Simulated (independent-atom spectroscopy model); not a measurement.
Ion backscattering of KSnSb

Material: KSnSb, density 4.311 g/cm³ (from a cell in the Crystallography Open Database). Calculated for a thin film: kinematic factor at the mean atomic weight, Rutherford cross section in the laboratory frame with L'Ecuyer screening, area = atoms × cross section. Energy loss, isotope splitting and nuclear resonances are left out, resolution is ideal, and atoms about as light as the ion give no peak.

Conditions: 2 MeV ⁴He ions, scattering angle 165°.

| energy (keV) | assignment | relative intensity | kinematic factor | cross section (b/sr) |
| --- | --- | --- | --- | --- |
| 1335 | K | 13.7 | 0.6677 | 0.473 |
| 1752 | Sn | 96.1 | 0.8758 | 3.31 |
| 1757 | Sb | 100.0 | 0.8787 | 3.45 |
